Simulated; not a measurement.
**Settings and field gradients in Na2TiO3**

Cell: a computed structure from the Materials Project (it need not be an observed phase), atoms as given.

Space group C2/c (No. 15); a = 5.3052, b = 9.1938, c = 10.8426 Å, β = 99.64°.

```
site  Wyckoff  site symmetry       x       y       z
 Na1       8f              1  0.2357  0.0790  0.4995
 Na2       4c             -1  0.2500  0.2500  0.0000
 Na3       4e              2  0.5000  0.4159  0.2500
 Ti9       4e              2  0.5000  0.2491  0.7500
Ti10       4e              2  0.5000  0.0830  0.2500
 O13       8f              1  0.1530  0.1030  0.1469
 O14       8f              1  0.4112  0.0846  0.8523
 O15       8f              1  0.3463  0.2274  0.3519
```

One atom of each set is listed; the run and its k-mesh use a cell of 24 atoms with edges of 5.31, 5.31, 10.84 Å.

Reference run. Level of theory: DFT, PBE, plane waves and PAW, scalar-relativistic, 420 eV cutoff, Γ-centred 5×5×2 k-points, Fermi–Dirac smearing 0.02 eV.

It gives V_zz (10²¹ V/m²) Na2 -2.29 (η 0.24), O13 -1.06 (η 0.20), Ti9 0.75 (η 0.04), among others. Each of these runs changes the input as listed (caps on SCF iterations aside):

A. scf.eigensolver.kind: not typed → davidson; scf.algorithm: not typed → density_mixing; scf.convergence.dr2_threshold: not typed → 1e-11
B. hamiltonian.dispersion: not typed → d4; scf.mixing.algorithm: not typed → msr1; scf.mixing.beta: not typed → 0.2; scf.mixing.ndim: not typed → 2

Problem. How does each run end, and how far do the gradients move?

Solution. 

```csv
run,Na2 V_zz (η),O13 V_zz (η),Ti9 V_zz (η),"largest change of a gradient tensor, all atoms",note
A,-2.29 (0.24),-1.06 (0.20),0.75 (0.04),0.00,converged
B,-2.29 (0.24),-1.06 (0.20),0.75 (0.04),0.00,converged
```

None of them moves a gradient tensor by more than 0.01.

Timing: 3 timed runs behind this (inputs of 24 atoms) needed 52 to 82 s of wall time each, on one thread of Arm Neoverse V1. Launch command: `dft run input.yaml --threads 1 --pin off --max-ram 2560MiB --backend cpu --events-out ev --progress --plain --runs-dir out`. The hosts were shared with other jobs. The program was a development build.
